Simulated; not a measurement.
# NaH3SO5, one structure, two calculations

Cell: a Materials Project structure (computed, not necessarily an observed phase), atoms as given.

Space group Cc (No. 9); a = 7.9224, b = 7.9483, c = 8.0282 Å, β = 117.37°.

| site | Wyckoff | site symmetry | x | y | z |
| --- | --- | --- | --- | --- | --- |
| Na | 4a | 1 | 0.5171 | 0.9634 | 0.4932 |
| H3 | 4a | 1 | 0.6770 | 0.1974 | 0.7763 |
| H5 | 4a | 1 | 0.4639 | 0.2532 | 0.6809 |
| H7 | 4a | 1 | 0.1313 | 0.9597 | 0.0008 |
| S | 4a | 1 | 0.4998 | 0.6168 | 0.7493 |
| O11 | 4a | 1 | 0.8606 | 0.9831 | 0.6581 |
| O13 | 4a | 1 | 0.5886 | 0.6776 | 0.6339 |
| O15 | 4a | 1 | 0.1761 | 0.0330 | 0.9252 |
| O17 | 4a | 1 | 0.4287 | 0.7543 | 0.8208 |
| O19 | 4a | 1 | 0.5464 | 0.1549 | 0.7345 |

One atom of each set is listed; the run and its k-mesh use a cell of 20 atoms with edges of 5.61, 5.61, 8.03 Å.

First run. Method: Kohn–Sham DFT, PBE, plane waves and PAW, scalar-relativistic, 420 eV cutoff, Γ-centred 5×5×4 k-points, Fermi–Dirac smearing 0.02 eV.

| site | V_zz (10²¹ V/m²) | η |
| --- | --- | --- |
| Na | -0.98 | 0.23 |
| H3 | 3.42 | 0.12 |
| H5 | 3.67 | 0.12 |
| H7 | 2.49 | 0.16 |
| S | 5.07 | 0.18 |
| O11 | 12.91 | 0.14 |
| O13 | 13.32 | 0.08 |
| O15 | 14.50 | 0.97 |
| O17 | 12.93 | 0.02 |
| O19 | -14.08 | 0.83 |

Second run. The same atoms and settings, except that the functional is r2SCAN and the cutoff is 500 eV.

**Question.** Given the first result, estimate the second.

**Answer.** 

```json
{"site": "Na", "V_zz": "-1.02", "η": "0.23", "change of V_zz": "-0.04"}
{"site": "H3", "V_zz": "3.33", "η": "0.12", "change of V_zz": "-0.09"}
{"site": "H5", "V_zz": "3.59", "η": "0.13", "change of V_zz": "-0.08"}
{"site": "H7", "V_zz": "2.39", "η": "0.17", "change of V_zz": "-0.10"}
{"site": "S", "V_zz": "5.44", "η": "0.18", "change of V_zz": "+0.37"}
{"site": "O11", "V_zz": "13.34", "η": "0.13", "change of V_zz": "+0.43"}
{"site": "O13", "V_zz": "13.78", "η": "0.07", "change of V_zz": "+0.46"}
{"site": "O15", "V_zz": "14.91", "η": "0.97", "change of V_zz": "+0.41"}
{"site": "O17", "V_zz": "13.39", "η": "0.02", "change of V_zz": "+0.46"}
{"site": "O19", "V_zz": "-14.54", "η": "0.81", "change of V_zz": "-0.46"}
```

The largest change of V_zz is on O17, from 12.93 to 13.39. In per cent, |V_zz| changes by +3 on Na, -4 to -2 on H, +7 on S, +3 to +4 on O (all sites that start above 0.5).

The lattice is static: at room temperature water may turn and average the couplings of its hydrogen.
For the first run: The largest force is 0.4 eV/Å, so the atoms aren't at the calculated equilibrium and relaxing them would move these values.
For the second run: The largest force is 0.7 eV/Å, so the atoms aren't at the calculated equilibrium and relaxing them would move these values.

Run times: of two timed runs behind this (inputs of 20 atoms), the shorter took 70 s of wall time and the longer 2.5 min, on one thread of Arm Neoverse V1. Launch command: `dft run input.yaml --threads 1 --pin off --max-ram 2560MiB --backend cpu --events-out ev --progress --plain --runs-dir out`. The hosts were shared, and the program was a development build.
